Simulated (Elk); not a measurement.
HfPd:

```xyz
2
Lattice="3.3056 0.0000 0.0000 0.0000 3.3056 0.0000 0.0000 0.0000 3.3056" Properties=species:S:1:pos:R:3 pbc="T T T"
Hf    0.0000    0.0000    0.0000
Pd    1.6528    1.6528    1.6528
```

The cell comes from a database or a generator and needn't be the stable form of this composition.

Program: Elk 11.2.3 (patched build). Alike in all runs: task band structure; potentials or basis APW+lo; cell as given; k mesh 8 × 8 × 8; smearing fermi-dirac 0.05 eV; rgkmax 8. Hardware: 4 threads of Intel(R) Xeon(R) Processor @ 2.50GHz (Skylake/Cascade Lake), on a shared host.

Problem. Order these runs on this cell by their wall time, lowest first.
A. level LDA; spin SOC, no magnetisation; tasks [0, 21]; muffin-tin radii Hf 2.68, Pd 2.49 bohr; nempty 12; spinorb yes
B. level WC; spin off; tasks [0, 21]; muffin-tin radii Pd 2.49, Hf 2.68 bohr; nempty 8
C. level PBEsol; spin off; tasks [0, 21, 33, 43, 53]; muffin-tin radii Pd 2.49, Hf 2.68 bohr; nempty 8; tshift no

Solution. B (27 s), C (55 s), A (370 s).

Runs at the PBE level aren't shown here.
